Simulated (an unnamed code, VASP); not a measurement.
**Two plane-wave programs on BaO**

```
Ba O
1.0
     3.78675    0.00000    0.00000
    -1.89338    3.27943    0.00000
     0.00000    0.00000    6.61673
Ba O
2 2
Direct
  0.33333 0.66667 0.25000
  0.66667 0.33333 0.75000
  0.00000 0.00000 0.50000
  0.00000 0.00000 0.00000
```

The cell comes from a database or a generator and needn't be the stable form of this composition.

Alike in both runs: functional r2SCAN; k mesh 9 × 9 × 4; occupations gaussian, width 0.02 eV; no spin polarisation.

The unnamed code relaxed the structure, and its values are those at the end. VASP's run is a single point on that final structure, the one shown.

```csv
,VASP,unnamed code
version,VASP 6.6.1,unnamed code
potentials or method,"VASP PAW PBE potentials, release 64 (Ba_sv, O)","scalar-relativistic, plane waves, PAW"
plane-wave cutoff (eV),520,500
valence electrons in the cell,32,32
```

```tsv
	VASP	unnamed code	unnamed code less VASP
gap on the k mesh at the Fermi level (eV)	2.81	2.94	+0.131
least direct gap on the mesh (eV)	2.88	2.98	+0.103
pressure (GPa)	1.8	0.0	-1.80
```

With one functional, cell and mesh, what is left measures potentials, basis and numerics.

Caveats: the PAW data sets were made with another functional, which shifts forces and pressure a little (VASP); spin-orbit coupling is left out, which moves the levels of the heavy elements; an odd mesh through Γ misses points on the zone boundary, where band edges often lie. r2SCAN opens gaps a little over a GGA but as a rule still falls short of measured ones.

Time and hardware:

- unnamed code: 15 s of wall time on 2 threads (processor not recorded), started by `dft run input.yaml --threads 2 --pin off --max-ram 5120MiB --backend cpu --events-out ev --progress --plain --runs-dir out`.

Each time is that of a single run on a host shared with other jobs, which can slow it. The unnamed code's time covers its whole relaxation, of 6 steps. The unnamed code was a development build.
